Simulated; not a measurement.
# TiAu (Pm-3m): a series of runs

One crystal, TiAu, is run at these levels: r2SCAN; tasks: relaxation of cell and atoms.

All numbers are computed with an electronic-structure code; they aren't measurements. Logs are shortened: lines on timing, memory, paths and dates and some standing lists are left out, and cuts for length are marked.

### 1 The crystal as given

Symmetry: Pm-3m, No. 221, cubic system. Conventional cell: a = 3.254 Å, b = 3.254 Å, c = 3.254 Å, α = 90.00°, β = 90.00°, γ = 90.00°. Around Au (site symmetry m-3m) lie 8 Ti at 2.82 Å. Ti (site symmetry m-3m) is surrounded by 8 Au at 2.82 Å.

Measurements of this composition are mostly on another form, of space group No. 51.

### 2 Relaxation of cell and atoms, r2SCAN

Contents of input.yaml:

```yaml
crystal:
  lattice:
    - [3.254, 0.0, 0.0]
    - [0.0, 3.254, 0.0]
    - [0.0, 0.0, 3.254]
  atoms:
    - { symbol: Au, position: [0.0, 0.0, 0.0] }
    - { symbol: Ti, position: [0.5, 0.5, 0.5] }
hamiltonian:
  xc: r2scan
  pseudopotentials: { kind: paw }
kpoints:
  mp_grid: { grid: [8, 8, 8] }
scf:
  occupations: { method: fermi_dirac, width: 0.05 }
output:
  forces: true
  stress: true
  eigenvalues: true
relax:
  f_tol: 0.01
  max_steps: 40
  cell: { stress_tol: 0.05 }
```

Potentials or basis: built-in PAW.

On the command line:

```console
$ dft run input.yaml --threads 2 --pin off --max-ram 5632MiB --backend cpu --events-out ev --progress --plain --runs-dir out
```

Log:

```text
Warning: RAYON_NUM_THREADS=2 ignored (pool sized by the plan → 2); use --threads N
Engine: dft, aarch64-unknown-linux-gnu
Pseudopotentials: kind: paw
Pseudopotential: Au, paw, valence charge 19, recommended cutoff 500 eV (meta_gga), Au.paw
Pseudopotential: Ti, paw, valence charge 12, recommended cutoff 500 eV (meta_gga), Ti.paw
Functional definition: r2SCAN
  parameter k0 = 0.174
  parameter k1 = 0.065
  parameter a1 = 4.9479
  exchange = r2scan_x(k0 = k0, k1 = k1, a1 = a1)
  correlation = r2scan_c
Crystal: 2 atoms, lattice volume = 34.455 Å³
Basis set: ecut = 500 eV, 895 PW (Γ), exchange–correlation on 96×96×96 points (64 copies of the dense FFT grid, shifted against one another)
Bands: 20, of which v1, the nominal top of the filled ones, is band 16 counted from 1 (15 counted from 0)
Symmetry: 48 space group operations
Space group: Pm-3m (ITA 221), of the structure as read, at distance tolerance 3.3e-5 Å
k-points: 35 of 512
Non-local potential: Au, projectors of the file, l = 0: 3, l = 1: 2, l = 2: 2, l = 3: 1
Non-local potential: Ti, projectors of the file, l = 0: 3, l = 1: 2, l = 2: 3, l = 3: 1
PAW form: soft (Blöchl's): semilocal exchange-correlation on the pseudo side does not see the compensation charge
PAW frozen core: Au, regenerated for the run's functional (the file was generated under x = pbe(κ = 0.804, μ = 0.2195149727645171), c = pbe(β = 0.06672455060314922))
PAW frozen core: Ti, regenerated for the run's functional (the file was generated under x = pbe(κ = 0.804, μ = 0.2195149727645171), c = pbe(β = 0.06672455060314922))
PAW one-centre angular grid: Au, 590 points (default); XC on 160 Gauss nodes
PAW one-centre angular grid: Ti, 590 points (default); XC on 160 Gauss nodes
Initial density: superposition of atomic densities (neutral atoms: chi_scale 0, normalization atom), corrected by the library's trained network
Initial wavefunctions: pseudopotential atomic-orbital guess
Functional: x = r2scan, c = r2scan; τ floored in thin density (d = 2e-4 eV/Å³)
SCF iter   1: F=—  HF=-15668.546981 eV  |F-HF|=—  |Δ(HF+E_count)|=         —  Δρ=2.36e-2  dr2=3.05e-1  dr2_τ=3.32e-2  ethr=1.77e-3  ⟨swp⟩=4.4  Hψ=2674  notcnv=0
preconditioner: auto → none  [metal: Δε(μ)=0.004 eV  Ē_g=6.633 eV  σ=0.050 eV  W_gap=0.02  n_scr=6 (ndim 8)  ℏωp=24.5 eV  f_vac=0.000  D(μ)=3.72/eV (n_scr^D=56)  sad-step TF]
SCF iter   2: F=—  HF=-15668.522669 eV  |F-HF|=—  |Δ(HF+E_count)|=   2.43e-2  Δρ=5.15e-3  dr2=4.89e-3  dr2_τ=7.87e-3  ethr=9.83e-4  ⟨swp⟩=2.0  Hψ=1111  notcnv=0
SCF iter   3: F=—  HF=-15668.527202 eV  |F-HF|=—  |Δ(HF+E_count)|=   4.53e-3  Δρ=3.75e-3  dr2=3.25e-3  dr2_τ=5.70e-4  ethr=1.58e-5  ⟨swp⟩=2.1  Hψ=1139  notcnv=0
[... 51 lines left out ...]
SCF iter   4: F=—  HF=-15668.530624 eV  |F-HF|=—  |Δ(HF+E_count)|=   2.88e-9  Δρ=1.75e-6  dr2=1.01e-9  dr2_τ=1.18e-10  ethr=4.11e-11  ⟨swp⟩=2.0  Hψ=965  notcnv=0
SCF iter   5: F=—  HF=-15668.530624 eV  |F-HF|=—  |Δ(HF+E_count)|=  3.27e-11  Δρ=8.07e-7  dr2=4.21e-11  dr2_τ=4.98e-11  ethr=3.27e-12  ⟨swp⟩=1.9  Hψ=755  notcnv=0
SCF iter   6: F=-15668.530624 eV  HF=-15668.530624 eV  |F-HF|=0.00e0  |Δ(HF+E_count)|=  1.24e-10  Δρ=7.63e-8  dr2=1.21e-12  dr2_τ=1.20e-12  ethr=1.00e-12  ⟨swp⟩=5.5  Hψ=2928  notcnv=0
SCF 5 converged in 6 iterations: F = -15668.530624 eV  dr2 = 1.21e-12
relax step   5: F+E_penalty+E_count = -15668.53062401 eV  Δ(F+E_penalty+E_count) = +2.462e-4 eV  max|allowed force component| = 1.288e-29 eV/Å  Δτ_max = 0.0000 Å  P = -0.006 GPa  Ω = 34.062 Å³  stress off target by 6.29e-3 GPa  SCF on the basis re-selected at this cell (its energy is not comparable with the rows above)  (6 SCF iters)
basis re-selected at this cell: Δ(F+E_penalty+E_count) = +2.462e-4 eV, ΔP = -0.006 GPa vs the last step (what re-selecting the basis moved, of the pressure what is left beyond the Pulay correction that the steps carried, after the strain that the cell walked since its last selection, with what the two solves' SCF thresholds leave and, on support functions, any second-order correction that the steps lacked; it is no measure of the basis error at this ecutwfc). This SCF's stress stands 6.29e-3 GPa from its target on what of the cell is left free (relax.cell.stress_tol is 5.00e-2 GPa) and its largest allowed force component is 1.29e-29 eV/Å (relax.f_tol is 1.00e-2 eV/Å): within both
SCF converged after 6 iterations
Free energy (F): -15668.530624 eV
Harris-Foulkes:  -15668.530624 eV  (|F-HF|=0.00e0)
Internal energy: -15668.498514 eV  (E = F + TS)
E sigma→0 (E₀):  -15668.514569 eV
Entropy (-TS):   -0.032110 eV (-16.055 meV/atom)
Fermi energy:    17.615497 eV
--- Per-component energies (eV) ---
  E_band       = -426.012518
  E_kinetic    = 876.017062
  E_local      = -2644.082227  (includes V_loc(G=0)·N_el)
  E_nonlocal   = 79.227057
  E_hartree    = 1113.102861
  E_xc         = -312.303607
  E_vxc        = -442.327777  (∫ρ·V_xc dr)
  E_paw        = -10785.378273  (= ΣΔE_a)
  E_vpaw       = -551.835100  (= ΣTr[D̂ρ^β])
  E_aug_tail   = 0.000821  (compensation charges beyond the density's cutoff)
  E_vtau       = 30.781860  (kinetic-family band-sum trace: ∫τ·v_τ [+ j·A + Jᵃ·Aᵃ] dr)
  E_ewald      = -3994.652429
  E_core_change = -0.429781  (= ΣΔE_core)
  E_smearing   = -0.032110  (= −TS)
  E_closure    = -0.000000  (closes the sum)
  Σ components = -15668.530624   (vs F -15668.530624, Δ=0.00e0)
--- Forces (eV/Å), atoms counted from 1 ---
  atom   1  Au     0.00000000     0.00000000    -0.00000000
  atom   2  Ti    -0.00000000    -0.00000000     0.00000000
  max |Σ_I F_I| component: 2.50e-29 eV/Å
--- Stress (GPa, compression-positive) ---
       -0.006289      -0.000000      -0.000000
       -0.000000      -0.006289      -0.000000
       -0.000000      -0.000000      -0.006289
  P = ⅓ Tr σ = -0.0063 GPa (-0.063 kbar)
--- Band table (eV; the first three rows and the last of 35) ---
  k-point 0: bands = ["-90.9600", "-42.3797", "-41.7573", "-41.7573", "-41.7573", "-17.4926", "-17.4926", "-17.4926", "8.3326", "10.8922", "10.8922", "12.9143", "12.9143", "12.9143", "17.8871", "17.8871", "19.6546", "19.6546", "19.6546", "24.6153"]
  k-point 1: bands = ["-90.9599", "-42.3812", "-41.7585", "-41.7569", "-41.7569", "-17.5133", "-17.4916", "-17.4916", "8.6182", "10.9741", "11.0591", "12.8482", "12.8482", "12.9546", "17.7357", "17.9108", "19.2739", "19.2739", "19.5783", "23.3102"]
  k-point 2: bands = ["-90.9597", "-42.3849", "-41.7613", "-41.7560", "-41.7560", "-17.5627", "-17.4891", "-17.4891", "9.3850", "11.1867", "11.5505", "12.6931", "12.6931", "13.0555", "17.3564", "17.6775", "18.5866", "18.5866", "19.3915", "21.2660"]
  k-point 34: bands = ["-90.9580", "-42.3469", "-41.7829", "-41.7829", "-41.7829", "-17.6004", "-17.6004", "-17.6004", "11.4602", "11.4602", "11.4602", "14.0182", "14.0182", "15.5598", "15.5598", "15.5598", "19.9013", "19.9013", "20.0726", "25.3457"]
--- Relaxed structure (4 steps of the walk, 3 accepted, 1 SCFs on fresh bases) ---
  F+E_penalty+E_count = -15668.53062401 eV   max|allowed force component| = 1.288e-29 eV/Å   (the final SCF, on the basis selected at the relaxed cell)
  cell:  # Å, volume = 34.0622 Å³
    - [3.2415864047858864, -6.620384183831123e-35, 6.319457630020618e-35]
    - [-2.0061770254033706e-36, 3.2415864047858864, -1.6049416203226965e-35]
    - [4.714516009697921e-35, -1.6049416203226965e-35, 3.2415864047858864]
  atoms:
    - { symbol: Au, position: [1.3457460666917802e-47, 3.108925704287788e-98, 2.2429101111529673e-48] }
    - { symbol: Ti, position: [0.49999999999999994, 0.49999999999999994, 0.49999999999999994] }
```

Run time: 8.8 s. Hardware: 2 threads of Arm Neoverse V1, shared host; peak memory 0.39 GiB.

Results:

| Quantity | Value |
| --- | --- |
| Free energy | -15668.5306 eV |
| Relaxed volume | 17.03 Å³/atom |
| Relaxed cell | a = 3.242 Å, b = 3.242 Å, c = 3.242 Å, α = 90.00°, β = 90.00°, γ = 90.00° |
| Space group after relaxing (to 0.05 Å) | Pm-3m (No. 221) |
| Energy gained by relaxing | 1.1 meV/atom |
| Ionic steps | 4 |
| Pressure after relaxing | 0.0 GPa |
| Band gap on the k mesh | none (metal or under the smearing width) |

Step by step:
| step | energy change (eV) | largest force (eV/Å) | volume (Å³) |
| --- | --- | --- | --- |
| 1 | 0.0000 | 0.0000 | 34.46 |
| 2 | -0.0024 | 0.0000 | 34.08 |
| 3 | -0.0024 | 0.0000 | 34.06 |
| 4 | -0.0022 | 0.0000 | 34.06 |

Final structure:
```
Au Ti
1.0
     3.24159    0.00000    0.00000
     0.00000    3.24159    0.00000
     0.00000    0.00000    3.24159
Au Ti
1 1
Cartesian
  0.0000 0.0000 0.0000
  1.6208 1.6208 1.6208
```

Caveat: the plane-wave basis is chosen anew once the cell has moved, so the energies of steps on either side of that aren't comparable; the PAW data sets come from PBE, with cores solved anew for the run's functional, which leaves a small shift of forces and pressure.

### 3 Relaxation of cell and atoms, r2SCAN, target pressure 2 GPa, at which the enthalpy is minimised

input.yaml: that of step 2 with these lines changed.

```diff
@@ -22,2 +22,2 @@
   max_steps: 40
-  cell: { stress_tol: 0.05 }
+  cell: { stress_tol: 0.05, p_target: 2.0 }
```

Potentials or basis: built-in PAW.

On the command line:

```console
$ dft run input.yaml --threads 2 --pin off --max-ram 5632MiB --backend cpu --events-out ev --progress --plain --runs-dir out
```

Run time: 9.2 s. Hardware: 2 threads of Arm Neoverse V1, shared host; peak memory 0.39 GiB.

The run converged. Its results:

```yaml
Free_energy: -15668.5280 eV
Relaxed_volume: 16.82 Å³/atom
Relaxed_cell: a = 3.228 Å, b = 3.228 Å, c = 3.228 Å, α = 90.00°, β = 90.00°, γ = 90.00°
Space_group_after_relaxing_to_0.05_Å: Pm-3m (No. 221)
Energy_change_on_relaxing_the_enthalpy_is_what_falls: +0.2 meV/atom
Ionic_steps: 4
Pressure_after_relaxing: 2.0 GPa
Band_gap_on_the_k_mesh: none (metal or under the smearing width)
```

The path:
| step | energy change (eV) | largest force (eV/Å) | volume (Å³) |
| --- | --- | --- | --- |
| 1 | 0.0000 | 0.0000 | 34.46 |
| 2 | -0.0008 | 0.0000 | 33.70 |
| 3 | 0.0000 | 0.0000 | 33.64 |
| 4 | 0.0005 | 0.0000 | 33.64 |

Final structure:
```
Au Ti
1.0
     3.22804    0.00000    0.00000
     0.00000    3.22804    0.00000
     0.00000    0.00000    3.22804
Au Ti
1 1
Direct
  0.00000 0.00000 0.00000
  0.50000 0.50000 0.50000
```

Levels at points of the mesh, in eV from the Fermi level:
| k point | band 12 | band 13 | band 14 | band 15 | band 16 | band 17 | band 18 | band 19 | band 20 |
| --- | --- | --- | --- | --- | --- | --- | --- | --- | --- |
| (0.00, 0.00, 0.00) | -4.75 | -4.75 | -4.75 | 0.28 | 0.28 | 2.08 | 2.08 | 2.08 | 7.06 |
| (0.00, 0.00, -0.50) | -5.19 | -4.45 | -4.20 | -2.65 | -0.87 | 0.26 | 0.26 | 1.52 | 2.76 |
| (0.00, -0.50, -0.50) | -5.63 | -3.67 | -2.25 | -0.52 | -0.52 | 0.74 | 2.06 | 2.06 | 2.27 |
| (-0.50, -0.50, -0.50) | -3.62 | -3.62 | -2.10 | -2.10 | -2.10 | 2.33 | 2.33 | 2.52 | 7.82 |

Caveat: the plane-wave basis is chosen anew once the cell has moved, so the energies of steps on either side of that aren't comparable; the PAW data sets come from PBE, with cores solved anew for the run's functional, which leaves a small shift of forces and pressure. The run has no spin-orbit coupling, so splittings on Au are missing.
